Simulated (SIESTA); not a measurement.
SiO2 in SIESTA: the effect of functional

SiO2:

```
CELL_PARAMETERS angstrom
4.23317 0.00000 0.00000
0.00000 4.23317 0.00000
0.00000 0.00000 2.69349
ATOMIC_POSITIONS crystal
Si 0.00000 0.00000 0.00000
Si 0.50000 0.50000 0.50000
O 0.80684 0.19316 0.50000
O 0.30684 0.30684 0.00000
O 0.19316 0.80684 0.50000
O 0.69316 0.69316 0.00000
```

The cell comes from a database or a generator and needn't be the stable form of this composition.

Alike in all runs:

| Item | Value |
| --- | --- |
| Program | SIESTA 5.4.2 |
| Task | band structure |
| Basis | DZP (energy shift 0.003 Ry) |
| Grid cutoff | 800 Ry |
| Energy shift | 0.003 Ry |
| k mesh | 6 × 6 × 10 |
| Occupations | fermi-dirac, width 0.05 eV |
| Spin | no spin polarisation |

```tsv
functional	potentials or basis	gap on the mesh (eV)	pressure (GPa)	largest force (eV/Å)
AM05	PseudoDojo 0.4 standard (PBEsol files)	4.89	-4.4	0.02
BLYP	PseudoDojo 0.4 standard (PBE files)	5.17	9.8	0.06
vdW-DF-cx	PseudoDojo 0.4 standard (PBE files)	?	?	?
LDA	PseudoDojo 0.4 standard (LDA files)	4.95	-12.4	0.11
```

Q: What does the run with functional vdW-DF-cx give?

A: gap on the mesh 4.98 eV; pressure -1.1 GPa; largest force 0.08 eV/Å.

Caveats: the basis of atomic orbitals isn't converged, which shifts pressures, moduli and gaps; the potentials were made for another functional, which shifts forces and pressure (some runs).

Wall times with 6 atoms in the input: BLYP band structure, 3.6 min; AM05 band structure, 4.3 min; vdW-DF-cx band structure, 5.5 min; LDA band structure, 6.3 min. They ran on one thread of AMD EPYC 7R43 (Zen 3) or Intel Xeon at 2.5 GHz (Skylake/Cascade Lake). Launch command of the longest: `siesta < SiO2.fdf > SiO2.out 2>&1`. This isn't a like-for-like benchmark. The hosts were shared with other jobs, which can slow a run.
